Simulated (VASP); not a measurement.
The system is NbC (Niobocarbide).

```xyz
2
Lattice="0.0000 2.2346 2.2346 2.2346 0.0000 2.2346 2.2346 2.2346 0.0000" Properties=species:S:1:pos:R:3 pbc="T T T"
Nb    0.0000    0.0000    0.0000
C     2.2346    2.2346    2.2346
```

- Program: VASP 6.6.1
- Task: relaxation of cell and atoms
- Functional: PBEsol
- Dispersion: D3
- Potentials or basis: VASP PAW PBE potentials, release 64 (Nb_sv, C)
- Cutoff: 600 eV
- k mesh: 10 × 10 × 10
- Occupations: gaussian, width 0.05 eV
- Spin: no spin polarisation

At the start: pressure -8.6 GPa; volume 11.16 Å³/atom.

Question: How do energy, volume and symmetry change on relaxing?

Answer: Over 4 steps the energy falls by 8.0 meV/atom and the volume is 10.85 Å³/atom (-2.7 %); space group Fm-3m (No. 225, to 0.05 Å).

The path:
```tsv
step	energy change (eV)	largest force (eV/Å)	pressure (GPa)	volume (Å³)
1	0.0000	0.0000	-8.62	22.32
2	-0.0116	0.0000	-4.74	22.03
3	-0.0161	0.0000	0.14	21.70
4	-0.0161	0.0000	0.00	21.71
```

Final structure:
```cif
data_structure
_symmetry_space_group_name_H-M 'P 1'
_symmetry_Int_Tables_number 1
_cell_length_a 3.1311
_cell_length_b 3.1311
_cell_length_c 3.1311
_cell_angle_alpha 60.000
_cell_angle_beta 60.000
_cell_angle_gamma 60.000
_cell_volume 21.71
loop_
_atom_site_label
_atom_site_type_symbol
_atom_site_fract_x
_atom_site_fract_y
_atom_site_fract_z
_atom_site_occupancy
Nb1 Nb 0.00000 0.00000 0.00000 1
C1 C 0.50000 0.50000 0.50000 1
```

Caveat: the PAW data sets were made with another functional, which shifts forces and pressure a little; pairwise dispersion overbinds metals, which lowers pressure and volume.

Time and hardware: the PBEsol+D3 cell relaxation behind this (2 atoms in its input) took 4.2 min of wall time on one MPI rank of Intel Xeon Platinum 8488C (Sapphire Rapids). The host was shared with other jobs.
